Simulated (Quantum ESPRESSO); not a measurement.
## Au: equation of state with PBE

Au:

```xyz
1
Lattice="0.0000 2.0350 2.0350 2.0350 0.0000 2.0350 2.0350 2.0350 0.0000" Properties=species:S:1:pos:R:3 pbc="T T T"
Au    0.0000    0.0000    0.0000
```

```json
{
  "Program": "Quantum ESPRESSO 7.5",
  "Task": "equation of state",
  "Functional": "PBE",
  "Potentials or basis": "unnamed-code NC SR PBE",
  "Cutoff": "1034 eV",
  "Density cutoff": "4136 eV",
  "k mesh": "11 × 11 × 11",
  "Occupations": "fermi-dirac, width 0.05 eV",
  "Spin": "no spin polarisation"
}
```

```
Equilibrium volume : 17.96 Å³/atom (rough: see the caveat)
Bulk modulus       : 142 GPa (rough)
```

Energy against volume, from the lowest point:
```csv
volume (Å³/atom),energy (meV/atom)
15.843,146.76
16.181,98.94
16.518,62.05
16.855,34.78
17.192,16.00
17.529,4.70
17.866,0.00
```

All runs of the series together: 92 s on 1 thread of Arm Neoverse V1 (shared host).

Caveat: the minimum lies near or beyond the end of the volumes run. Spin-orbit coupling is left out, which matters for the levels of Au.
